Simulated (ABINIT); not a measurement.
# Sn2Pt (Fm-3m) in ABINIT: convergence with cutoff

Aim: find how far cutoff must go before the results for Sn2Pt settle, at BLYP. This setting moves, with any that are tied to it; all else stays.

All numbers are computed with ABINIT 10.8.3 (patched build); they aren't measurements. Logs are shortened: lines on timing, memory, paths and dates and some standing lists are left out, and cuts for length are marked. The log counts tension as positive stress, the text compression.

## Step 1: Starting point

Symmetry: Fm-3m, No. 225, cubic system. The conventional cell has a = 6.425 Å, b = 6.425 Å, c = 6.425 Å, α = 90.00°, β = 90.00°, γ = 90.00°. Pt (site symmetry m-3m) is surrounded by 8 Sn at 2.78 Å. Sn (site symmetry -43m) has 4 Pt at 2.78 Å as nearest neighbours.

## Step 2: With cutoff 14 Ha

run.abi

```
# Pseudopotentials
pp_dirpath "./"
pseudos "Pt_ONCV_PBE-1.2.upf, Sn_ONCV_PBE-1.2.upf"

# Structure
acell 3*1.0
rprim
     0.0000000000     6.0707451754     6.0707451754
     6.0707451754     0.0000000000     6.0707451754
     6.0707451754     6.0707451754     0.0000000000
ntypat 2
znucl 78 50
natom 3
typat 1 2 2
xcart
     0.0000000000     0.0000000000     0.0000000000
     4.8187500000     4.8187500000     4.8187500000
     1.6062500000     1.6062500000     1.6062500000 Angstrom

# Plane-wave basis
ecut 14.0

# k points
kptopt 1
ngkpt 6 6 6
nshiftk 1
shiftk 0.0 0.0 0.0

# Exchange and correlation
ixc -106131

# Bands and occupations
nband 28
occopt 3
tsmear 0.05 eV

# SCF cycle
nstep 100
tolvrs 1.0e-10

# Output
iomode 3
prtwf 0
prtden 0
prteig 0
prtebands 0
prtvol 2
```

Potentials or basis: SG15 NC PBE v1.2.

Launch:

```sh
$ abinit run.abi > log 2>&1
```

It took 20 s on 1 thread of Arm Neoverse V1, shared host; peak memory 0.06 GiB.

It converged, with:

```yaml
Free_energy: -6574.2956 eV
Band_gap_on_the_k_mesh: none (metal or under the smearing width)
Valence_electrons_inside_the_program's_atomic_spheres: Pt 14.47; Sn 10.30
```

## Step 3: With cutoff 17.5 Ha

run.abi: that of step 2 with these lines changed.

```diff
@@ -20,3 +20,3 @@
 # Plane-wave basis
-ecut 14.0
+ecut 17.5
```

Potentials or basis: SG15 NC PBE v1.2.

Launch:

```sh
$ abinit run.abi > log 2>&1
```

Wall time 30 s (1 thread of Arm Neoverse V1, shared host); peak memory 0.07 GiB.

Results (log left out):

```
Free energy                                           : -6576.7093 eV
Band gap on the k mesh                                : none (metal or under the smearing width)
Valence electrons inside the program's atomic spheres : Pt 14.57; Sn 10.38
```

## Step 4: With cutoff 21 Ha

run.abi: that of step 3 with these lines changed.

```diff
@@ -20,3 +20,3 @@
 # Plane-wave basis
-ecut 17.5
+ecut 21.0
```

Launch:

```sh
$ abinit run.abi > log 2>&1
```

Wall time 35 s (1 thread of Arm Neoverse V1, shared host); peak memory 0.07 GiB.

Results (log left out):

- Free energy: -6576.9250 eV
- Band gap on the k mesh: none (metal or under the smearing width)
- Valence electrons inside the program's atomic spheres: Pt 14.57; Sn 10.38

## Step 5: With cutoff 24.5 Ha

run.abi: that of step 4 with these lines changed.

```diff
@@ -20,3 +20,3 @@
 # Plane-wave basis
-ecut 21.0
+ecut 24.5
```

Launch:

```sh
$ abinit run.abi > log 2>&1
```

Wall time 46 s (1 thread of Arm Neoverse V1, shared host); peak memory 0.08 GiB.

Results (log left out):

```yaml
Free_energy: -6576.9417 eV
Pressure: 12.7 GPa
Band_gap_on_the_k_mesh: none (metal or under the smearing width)
Valence_electrons_inside_the_program's_atomic_spheres: Pt 14.53; Sn 10.34
```

## Step 6: With cutoff 30 Ha

run.abi: that of step 5 with these lines changed.

```diff
@@ -20,3 +20,3 @@
 # Plane-wave basis
-ecut 24.5
+ecut 30.0
```

Potentials or basis: SG15 NC PBE v1.2.

Launch:

```sh
$ abinit run.abi > log 2>&1
```

Wall time 68 s (1 thread of Arm Neoverse V1, shared host); peak memory 0.1 GiB.

It converged, with:

| Item | Value |
| --- | --- |
| Free energy | -6576.9739 eV |
| Pressure | 12.8 GPa |
| Band gap on the k mesh | none (metal or under the smearing width) |
| Valence electrons inside the program's atomic spheres | Pt 14.56; Sn 10.38 |

## Step 7: With cutoff 35 Ha

run.abi: that of step 6 with these lines changed.

```diff
@@ -20,3 +20,3 @@
 # Plane-wave basis
-ecut 30.0
+ecut 35.0
```

Launch:

```sh
$ abinit run.abi > log 2>&1
```

Wall time 88 s (1 thread of Arm Neoverse V1, shared host); peak memory 0.11 GiB.

Results (log left out):

```
Free energy                                           : -6576.9857 eV
Pressure                                              : 12.9 GPa
Band gap on the k mesh                                : none (metal or under the smearing width)
Valence electrons inside the program's atomic spheres : Pt 14.60; Sn 10.40
```

## Step 8: With cutoff 40 Ha

run.abi: that of step 7 with these lines changed.

```diff
@@ -20,3 +20,3 @@
 # Plane-wave basis
-ecut 35.0
+ecut 40.0
```

Launch:

```sh
$ abinit run.abi > log 2>&1
```

It took 1.8 min on 1 thread of Arm Neoverse V1, shared host; peak memory 0.12 GiB.

It converged, with:

| Item | Value |
| --- | --- |
| Free energy | -6576.9887 eV |
| Pressure | 12.9 GPa |
| Band gap on the k mesh | none (metal or under the smearing width) |
| Valence electrons inside the program's atomic spheres | Pt 14.58; Sn 10.38 |

## Step 9: With cutoff 47 Ha

run.abi: that of step 8 with these lines changed.

```diff
@@ -20,3 +20,3 @@
 # Plane-wave basis
-ecut 40.0
+ecut 47.0
```

Potentials or basis: SG15 NC PBE v1.2.

Launch:

```sh
$ abinit run.abi > log 2>&1
```

It took 2.4 min on 1 thread of Arm Neoverse V1, shared host; peak memory 0.14 GiB.

Results (log left out):

```yaml
Free_energy: -6576.9920 eV
Pressure: 12.9 GPa
Band_gap_on_the_k_mesh: none (metal or under the smearing width)
Valence_electrons_inside_the_program's_atomic_spheres: Pt 14.58; Sn 10.35
```

## Step 10: With cutoff 56 Ha

run.abi: that of step 9 with these lines changed.

```diff
@@ -20,3 +20,3 @@
 # Plane-wave basis
-ecut 47.0
+ecut 56.0
```

Potentials or basis: SG15 NC PBE v1.2.

Launch:

```sh
$ abinit run.abi > log 2>&1
```

run.abo:

```text
.Version 10.8.3 of ABINIT
 Symmetries : space group Fm -3 m (#225); Bravais cF (face-center cubic)
================================================================================
 Values of the parameters that define the memory need of the present run
     intxc =       0    ionmov =       0      iscf =       7    lmnmax =       8
     lnmax =       8     mgfft =      60  mpssoang =       4    mqgrid =    3001
     natom =       3  nloc_mem =       1    nspden =       1   nspinor =       1
    nsppol =       1      nsym =      48    n1xccc =       0    ntypat =       2
    occopt =       3   xclevel =       2
       mpw =        9004          nfft =      216000          nkpt =          16
================================================================================
================================================================================

--------------------------------------------------------------------------------
------------- Echo of variables that govern the present computation ------------
--------------------------------------------------------------------------------
 -outvars: echo values of preprocessed input variables --------
            acell      1.0000000000E+00  1.0000000000E+00  1.0000000000E+00 Bohr
              amu      1.95080000E+02  1.18710000E+02
             ecut      5.60000000E+01 Hartree
              ixc     -106131
         kptrlatt        6    0    0      0    6    0      0    0    6
          kptrlen      5.15119810E+01
            natom           3
            nband          28
            ngfft          60      60      60
             nkpt          16
            nstep         100
             nsym          48
           ntypat           2
           occopt           3
           prtden           0
        prtebands           0
           prteig           0
           prtvol           2
            prtwf           0
            rprim      0.0000000000E+00  6.0707451754E+00  6.0707451754E+00
                       6.0707451754E+00  0.0000000000E+00  6.0707451754E+00
                       6.0707451754E+00  6.0707451754E+00  0.0000000000E+00
          spgroup         225
           tolvrs      1.00000000E-10
           tsmear      1.83746611E-03 Hartree
            typat      1  2  2
           xangst      0.0000000000E+00  0.0000000000E+00  0.0000000000E+00
                       4.8187499968E+00  4.8187499968E+00  4.8187499968E+00
                       1.6062499989E+00  1.6062499989E+00  1.6062499989E+00
            xcart      0.0000000000E+00  0.0000000000E+00  0.0000000000E+00
                       9.1061177631E+00  9.1061177631E+00  9.1061177631E+00
                       3.0353725877E+00  3.0353725877E+00  3.0353725877E+00
             xred      0.0000000000E+00  0.0000000000E+00  0.0000000000E+00
                       7.5000000000E-01  7.5000000000E-01  7.5000000000E-01
                       2.5000000000E-01  2.5000000000E-01  2.5000000000E-01
            znucl       78.00000   50.00000
[... 217 lines left out ...]
  -3.27945   -1.60079   -1.60079   -1.60079   -0.45587   -0.45587   -0.45207   -0.45207
  -0.45207   -0.44695   -0.44695   -0.44695   -0.44281   -0.44281   -0.07502    0.16402
   0.16402    0.16402    0.22487    0.22487    0.24639    0.44811    0.44811    0.44811
   0.46104    0.46104    0.46104    0.51084
      occupation numbers for kpt#   1
   2.00000    2.00000    2.00000    2.00000    2.00000    2.00000    2.00000    2.00000
   2.00000    2.00000    2.00000    2.00000    2.00000    2.00000    2.00000    2.00000
   2.00000    2.00000    2.00000    2.00000    2.00000    0.00000    0.00000    0.00000
   0.00000    0.00000    0.00000    0.00000
 kpt#   2, nband= 28, wtk=  0.03704, kpt=  0.1667  0.0000  0.0000 (reduced coord)
  -3.27945   -1.60079   -1.60079   -1.60079   -0.45501   -0.45501   -0.45193   -0.45172
  -0.45172   -0.44727   -0.44727   -0.44718   -0.44371   -0.44371   -0.06303    0.13229
   0.16902    0.16902    0.22260    0.22260    0.27617    0.35184    0.40488    0.40488
   0.45979    0.47251    0.47251    0.51493
      occupation numbers for kpt#   2
   2.00000    2.00000    2.00000    2.00000    2.00000    2.00000    2.00000    2.00000
[... 128 lines left out ...]
      occupation numbers for kpt#  15
   2.00000    2.00000    2.00000    2.00000    2.00000    2.00000    2.00000    2.00000
   2.00000    2.00000    2.00000    2.00000    2.00000    2.00000    2.00000    2.00000
   2.00000    2.00000    2.00000    2.00000    2.00000    2.00000    2.00000    0.00000
   0.00000    0.00000    0.00000    0.00000
 kpt#  16, nband= 28, wtk=  0.05556, kpt= -0.3333  0.5000  0.1667 (reduced coord)
  -3.27945   -1.60081   -1.60080   -1.60079   -0.45392   -0.45225   -0.45212   -0.45018
  -0.44937   -0.44926   -0.44875   -0.44724   -0.44706   -0.44458    0.04833    0.06791
   0.12191    0.17634    0.21465    0.21864    0.22892    0.22946    0.27280    0.38639
   0.48480    0.50187    0.59654    0.60331
      occupation numbers for kpt#  16
   2.00000    2.00000    2.00000    2.00000    2.00000    2.00000    2.00000    2.00000
   2.00000    2.00000    2.00000    2.00000    2.00000    2.00000    2.00000    2.00000
   2.00000    2.00000    2.00000    2.00000    2.00000    2.00000    2.00000    0.00000
   0.00000    0.00000    0.00000    0.00000
 Total charge density [el/Bohr^3]
)     Maximum=    1.4253E+00  at reduced coord.    0.0667    0.9333    0.9667
)Next maximum=    1.4253E+00  at reduced coord.    0.0333    0.9333    0.9667
)     Minimum=    1.5766E-03  at reduced coord.    0.5000    0.5000    0.5000
)Next minimum=    1.5976E-03  at reduced coord.    0.5000    0.5000    0.4833
   Integrated=    4.6000E+01

--- !EnergyTerms
iteration_state     : {dtset: 1, }
comment             : Components of total free energy in Hartree
kinetic             :  1.00524903127596E+02
hartree             :  5.34724448782996E+01
xc                  : -2.61844831723205E+01
Ewald energy        : -1.86068096385557E+02
psp_core            :  1.17638099676563E+01
local_psp           : -1.75904373061364E+02
non_local_psp       : -1.93034141106579E+01
internal            : -2.41699208756348E+02
'-kT*entropy'       : -8.80740549050522E-04
total_energy        : -2.41700089496897E+02
total_energy_eV     : -6.57699449098823E+03
band_energy         : -2.17941759359258E+01
...

 Cartesian components of stress tensor (hartree/bohr^3)
  sigma(1 1)= -4.40090508E-04  sigma(3 2)=  0.00000000E+00
  sigma(2 2)= -4.40090508E-04  sigma(3 1)=  0.00000000E+00
  sigma(3 3)= -4.40090508E-04  sigma(2 1)=  0.00000000E+00

-Cartesian components of stress tensor (GPa)         [Pressure=  1.2948E+01 GPa]
- sigma(1 1)= -1.29479098E+01  sigma(3 2)=  0.00000000E+00
- sigma(2 2)= -1.29479098E+01  sigma(3 1)=  0.00000000E+00
- sigma(3 3)= -1.29479098E+01  sigma(2 1)=  0.00000000E+00

== END DATASET(S) ==============================================================
================================================================================

 -outvars: echo values of variables after computation  --------
            acell      1.0000000000E+00  1.0000000000E+00  1.0000000000E+00 Bohr
           etotal     -2.4170008950E+02
            fcart     -7.9410624293E-32  9.3848919619E-32 -1.2272551027E-31
                       2.6710846353E-31 -7.9410624293E-32 -2.9598505418E-31
                      -1.8769783924E-31 -1.4438295326E-32  4.1871056445E-31
            rprim      0.0000000000E+00  6.0707451754E+00  6.0707451754E+00
                       6.0707451754E+00  0.0000000000E+00  6.0707451754E+00
                       6.0707451754E+00  6.0707451754E+00  0.0000000000E+00
           strten     -4.4009050833E-04 -4.4009050833E-04 -4.4009050833E-04
                       0.0000000000E+00  0.0000000000E+00  0.0000000000E+00
           xangst      0.0000000000E+00  0.0000000000E+00  0.0000000000E+00
                       4.8187499968E+00  4.8187499968E+00  4.8187499968E+00
                       1.6062499989E+00  1.6062499989E+00  1.6062499989E+00
             xred      0.0000000000E+00  0.0000000000E+00  0.0000000000E+00
                       7.5000000000E-01  7.5000000000E-01  7.5000000000E-01
                       2.5000000000E-01  2.5000000000E-01  2.5000000000E-01
 Calculation completed.
```

Run time: 3 min. Hardware: 1 thread of Arm Neoverse V1, shared host; peak memory 0.17 GiB.

Results:

* Free energy: -6576.9945 eV
* Pressure: 12.9 GPa
* Band gap on the k mesh: none (metal or under the smearing width)
* Valence electrons inside the program's atomic spheres: Pt 14.56; Sn 10.37

## Step 11: The series at a glance

```csv
cutoff,"energy less the tightest run, at zero smearing (meV/atom)",SCF cycles,CPU time (s),peak memory (GiB)
14 Ha,899.71,10,20,0.06
17.5 Ha,95.06,10,30,0.07
21 Ha,23.18,10,35,0.07
24.5 Ha,17.60,10,46,0.08
30 Ha,6.85,10,68,0.1
35 Ha,2.92,11,88,0.11
40 Ha,1.94,11,110,0.12
47 Ha,0.84,11,140,0.14
56 Ha,0.00,11,180,0.17
```

Against the tightest run, the energy stays within 1 meV/atom from 47 Ha on. The tightest run that finished is the yardstick and may itself not be fully converged.

Caveats: the potentials were made for another functional, which shifts forces and pressure.
